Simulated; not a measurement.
## TiSb at several levels of theory

One geometry, relaxed with PBE, and single points on it; plane waves with PAW potentials, scalar-relativistic unless the row names spin-orbit coupling. No spin polarisation. Meshes are on the primitive cell of 4 atoms. Gaps are the least over mesh and band path; pressure is positive in compression. Smearing is Gaussian, 0.10 eV.

```
Ti Sb
1.0
     4.05481    0.00000    0.00000
    -2.02741    3.51157    0.00000
     0.00000    0.00000    6.23562
Ti Sb
2 2
Direct
  0.00000 0.00000 0.00000
  0.00000 0.00000 0.50000
  0.33333 0.66667 0.25000
  0.66667 0.33333 0.75000
```

| level | cutoff (eV) | k mesh | gap (eV) | pressure (GPa) | rough cost with bands (core-min) |
| --- | --- | --- | --- | --- | --- |
| PBE | 420 | 12×12×8 | 0 | 0.0 | 0.7 |

Task: What do r2SCAN, PBE with spin-orbit coupling, LDA give on the same cell?

Result:
| level | cutoff (eV) | k mesh | gap (eV) | pressure (GPa) | rough cost with bands (core-min) |
| --- | --- | --- | --- | --- | --- |
| r2SCAN | 500 | 12×12×8 | 0 | -0.8 | 1.2 |
| PBE with spin-orbit coupling | 420 | 12×12×8 | 0 | 0.0 | 1.6 |
| LDA | 420 | 12×12×8 | 0 | -6.2 | 0.7 |

Spin-orbit coupling is left out except in a row that names it, which matters for the bands of heavy elements.

Hardware for the timed runs behind this: one thread of Intel Xeon 6975P-C (Granite Rapids). The hosts were shared with other jobs. The program was a development build.
